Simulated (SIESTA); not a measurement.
Runs of SIESTA 5.4.2 on AlAg. The cell holds a slab with vacuum, 6 atoms: a = 2.926 Å, b = 2.926 Å, c = 26.069 Å, α = 90.00°, β = 90.00°, γ = 120.00°. 

```csv
potentials or basis,gap on the mesh (eV),largest force (eV/Å)
"SG15 1.2 with PseudoDojo 0.4 standard (PBE files), DZP (energy shift 0.003 Ry; two zetas on semicore shells)",none,(a)
"unnamed code (PBE files), DZP (energy shift 0.003 Ry; two zetas on semicore shells)",none,0.51
"PseudoDojo 0.4 stringent (PBE files), DZP (energy shift 0.003 Ry; two zetas on semicore shells)",none,0.51
"SPMS 1.0 (PBE files) or PseudoDojo by element, DZP (energy shift 0.003 Ry; two zetas on semicore shells)",none,0.52
"PseudoDojo 0.4 standard (PBE files), DZP (energy shift 0.003 Ry; two zetas on semicore shells)",none,0.51
```

Alike in all rows: task single point; level PBE; no spin polarisation; cell as given; k mesh 10 × 10 × 1; smearing fermi-dirac 0.05 eV; grid cutoff 800 Ry; energy shift 0.003 Ry.

Fill in the values left out.

(a) 0.45.

Caveats: the basis of atomic orbitals isn't converged, which shifts pressures, moduli and gaps; the valence orbitals were made in a potential fitted to the semicore shell under them, which widens gaps by tenths of an eV or more (some runs).

A k mesh can miss the band edges, and the runs leave out spin-orbit coupling on Ag.

A gap of «none» marks a metal or a gap under the smearing width.

Run times: 5 timed runs behind this (PBE single point; inputs of 6 atoms) took 4 to 4.6 min of wall time each (median 4.4 min), on one thread of Arm Neoverse V2. The hosts were shared with other jobs.
